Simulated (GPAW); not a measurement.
Ca:

```
CELL_PARAMETERS angstrom
-2.24000 2.24000 2.24000
2.24000 -2.24000 2.24000
2.24000 2.24000 -2.24000
ATOMIC_POSITIONS crystal
Ca 0.00000 0.00000 0.00000
```

This isn't the form of Ca at room conditions, which is fcc.

| Property | Result |
| --- | --- |
| Program | GPAW 26.7.0 |
| Task | relaxation of cell and atoms |
| Functional | r2SCAN |
| Potentials or basis | GPAW PAW data sets (gpaw-data 1.2.1) |
| Cutoff | 600 eV |
| Basis | pw |
| k mesh | 8 × 8 × 8 |
| Occupations | fermi-dirac, width 0.05 eV |
| Spin | no spin polarisation |

At the start: pressure -0.6 GPa; volume 44.96 Å³/atom.

Question: Where does the relaxation end?

Answer: Over 3 steps the energy falls by 2.4 meV/atom and the volume is 43.40 Å³/atom (-3.5 %); space group Im-3m (No. 229, to 0.05 Å).

Step by step:
```tsv
step	energy change (eV)	largest force (eV/Å)	pressure (GPa)	volume (Å³)
1	0.0000	0.0000	-0.60	44.96
2	-0.0010	0.0000	-0.48	44.64
3	-0.0024	0.0000	0.01	43.40
```

Final structure:
```
CELL_PARAMETERS angstrom
-2.21379 2.21379 2.21379
2.21379 -2.21379 2.21379
2.21379 2.21379 -2.21379
ATOMIC_POSITIONS crystal
Ca 0.00000 0.00000 0.00000
```

Caveat: the real-space grid changes only in steps as the cell moves; the PAW data sets were made with another functional, which shifts forces and pressure a little.

The r2SCAN cell relaxation behind this needed 1.8 min on one thread of AMD EPYC 7R43 (Zen 3). The host was shared with other jobs.
